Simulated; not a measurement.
## Calculated with an electronic-structure code: CaAu5, settings compared

The command:

```bash
dft run input.yaml --threads 1 --pin off --max-ram 2560MiB --backend cpu --events-out ev --progress --plain --runs-dir out
```

Input:

```yaml
crystal:
  lattice:
    - [0.0, 3.895479, 3.895479]
    - [3.895479, 0.0, 3.895479]
    - [3.895479, 3.895479, 0.0]
  atoms:
    - { symbol: Au, position: [0.25, 0.25, 0.25] }
    - { symbol: Ca, position: [0.0, 0.0, 0.0] }
    - { symbol: Au, position: [0.625, 0.625, 0.625] }
    - { symbol: Au, position: [0.125, 0.625, 0.625] }
    - { symbol: Au, position: [0.625, 0.625, 0.125] }
    - { symbol: Au, position: [0.625, 0.125, 0.625] }
  symmetry: { tolerance: 0.0003 }
kpoints:
  mp_grid: { grid: [4, 4, 4], shift: [0, 0, 0] }
magnetization:
  spin_polarized: false
scf:
  occupations: { method: fermi_dirac }
hamiltonian:
  pseudopotentials: { kind: paw }
  xc: pbe
basis:
  ecutwfc: 420
output:
  forces: true
  stress: true
  eigenvalues: true
```

Origin of the cell: a database entry, scaled a little.

The smearing width isn't typed, so it takes its default of 0.1 eV.

Output of this run (shortened):

```
Pseudopotentials: kind: paw
Pseudopotential: Au, paw, valence charge 19, recommended cutoff 420 eV (normal), Au.paw
Pseudopotential: Ca, paw, valence charge 10, recommended cutoff 420 eV (normal), Ca.paw
Functional definition: PBE
  exchange = pbe_x(kappa = kappa, mu = beta*pi^2/3)
  correlation = pbe_c(beta = beta)
Crystal: 6 atoms, lattice volume = 118.226 Å³
Basis set: ecut = 420 eV, 2277 PW (Γ), exchange–correlation on 80×80×80 points (8 copies of the dense FFT grid, shifted against one another)
Bands: 63, of which v1, the nominal top of the filled ones, is band 53 counted from 1 (52 counted from 0)
Symmetry: 24 space group operations
Space group: F-43m (ITA 216), of the structure as read, at distance tolerance 1.5e-3 Å
k-points: 8 of 64 (time reversal used)
[… 4 lines left out …]
Initial density: superposition of atomic densities (neutral atoms: chi_scale 0, normalization atom), corrected by the library's trained network
Functional: x = pbe(κ = 0.804, μ = 0.219515), c = pbe(β = 0.066725)
SCF iter   1: F=—  HF=-67565.828394 eV  Δρ=2.22e-3  dr2=6.79e-3  defer=5
SCF iter   2: F=—  HF=-67565.829671 eV  Δρ=1.11e-3  dr2=8.76e-4  defer=7
SCF iter   3: F=—  HF=-67565.829887 eV  Δρ=4.49e-4  dr2=1.51e-4  defer=7
SCF iter   4: F=—  HF=-67565.829960 eV  Δρ=1.57e-4  dr2=4.13e-5  defer=7
SCF iter   5: F=—  HF=-67565.829996 eV  Δρ=5.07e-5  dr2=8.25e-6  defer=7
SCF iter   6: F=—  HF=-67565.829995 eV  Δρ=1.69e-5  dr2=8.92e-7  defer=7
SCF iter   7: F=—  HF=-67565.829995 eV  Δρ=8.01e-6  dr2=1.78e-7  defer=7
SCF iter   8: F=-67565.829995 eV  HF=-67565.829995 eV  Δρ=1.93e-6  dr2=6.38e-9
SCF 1 converged in 8 iterations: F = -67565.829995 eV  dr2 = 6.38e-9
SCF converged after 8 iterations
Free energy (F): -67565.829995 eV
Harris-Foulkes:  -67565.829995 eV  (|F-HF|=3.61e-9)
Internal energy: -67565.703789 eV  (E = F + TS)
E sigma→0 (E₀):  -67565.766892 eV
Entropy (-TS):   -0.126206 eV (-21.034 meV/atom)
Fermi energy:    16.852843 eV
--- Per-component energies (eV) ---
  E_band       = -1477.010786
  E_kinetic    = 3302.626647
  E_local      = -11304.700106  (includes V_loc(G=0)·N_el)
  E_nonlocal   = 429.506948
  E_hartree    = 4757.858883
  E_xc         = -1279.215062
  E_vxc        = -1549.780857  (∫ρ·V_xc dr)
  E_paw        = -49389.876443  (= ΣΔE_a)
  E_vpaw       = -1870.392524  (= ΣTr[D̂ρ^β])
  E_aug_tail   = 0.006979  (compensation charges beyond the density's cutoff)
  E_ewald      = -14081.911636
  E_smearing   = -0.126206  (= −TS)
  Σ components = -67565.829995   (vs F -67565.829995, Δ=0.00e0)
--- Forces (eV/Å), atoms counted from 1 ---
  atom   1  Au     0.000000    -0.000000    -0.000000
  atom   2  Ca    -0.000000     0.000000    -0.000000
  atom   3  Au    -0.052039    -0.052039    -0.052039
  atom   4  Au    -0.052039     0.052039     0.052039
  atom   5  Au     0.052039     0.052039    -0.052039
  atom   6  Au     0.052039    -0.052039     0.052039
  max |Σ_I F_I| component: 4.16e-17 eV/Å
--- Stress (GPa, compression-positive) ---
        3.077309      -0.000000       0.000000
       -0.000000       3.077309      -0.000000
       -0.000000      -0.000000       3.077309
  P = ⅓ Tr σ = 3.0773 GPa (30.773 kbar)
```

The same input was run again with these changes:

1. `magnetization` { spin_polarized: false } → { spin_polarized: true } (starts: small); `hamiltonian.pseudopotentials` { kind: paw } → { kind: nc, accuracy: standard }; typed moments: Au1 0.2, Ca2 0.2, Au3 0.2, Au4 0.2, Au5 0.2, Au6 0.2
2. `kpoints.mp_grid.shift` [0, 0, 0] → [0.5, 0.5, 0.5]; `scf.occupations.method` fermi_dirac → methfessel_paxton; `scf.occupations.width` default → 0.2; `scf.mixing.preconditioner` default → kerker_dos
3. `scf.mixing.algorithm` default → anderson; `scf.mixing.beta` default → 0.9; `scf.mixing.ndim` default → 2; `hamiltonian.dispersion` default → d3bj
4. `scf.occupations.method` fermi_dirac → tetrahedron; `basis.ecutwfc` 420 → "25.7 Ry"

```json
{"run": "base", "end": "converged", "SCF iterations": "8", "P (GPa)": "3.08", "max force component (eV/Å)": "0.052", "moment (μB)": "–", "ΔE(σ→0) (meV/atom)": "0"}
{"run": "1", "end": "converged", "SCF iterations": "14", "P (GPa)": "5.19", "max force component (eV/Å)": "0.062", "moment (μB)": "0.00", "ΔE(σ→0) (meV/atom)": "–"}
{"run": "2", "end": "converged", "SCF iterations": "7", "P (GPa)": "3.12", "max force component (eV/Å)": "0.138", "moment (μB)": "–", "ΔE(σ→0) (meV/atom)": "-36.17"}
{"run": "3", "end": "converged", "SCF iterations": "8", "P (GPa)": "-1.62", "max force component (eV/Å)": "0.051", "moment (μB)": "–", "ΔE(σ→0) (meV/atom)": "–"}
{"run": "4", "end": "converged", "SCF iterations": "8", "P (GPa)": "2.97", "max force component (eV/Å)": "0.044", "moment (μB)": "–", "ΔE(σ→0) (meV/atom)": "-2.12"}
```

Energies are compared only where functional, datasets, charge and starting cell are the same.

Not properties of the system: run 2 (too coarse or loose: `scf.occupations.width` = 0.2), run 4 (too coarse or loose: `basis.ecutwfc` = "25.7 Ry").

Caveats of the base run: no moments, though an odd count or open d shells may carry them; no spin-orbit coupling, though heavy elements are present; the k mesh is coarse if the cell is a metal.

Run 1: a starting moment was lost; the cutoff lies below the datasets' advice.
Run 2: the k mesh keeps only part of the crystal's symmetry; wide smearing.
Run 4: forces and stress under tetrahedra may miss the slope of the energy; the cutoff lies below the datasets' advice.

The base run took 4.6 s on 1 thread of Arm Neoverse V2, on a shared host, peak memory 0.34 GiB, from the program's own first density.
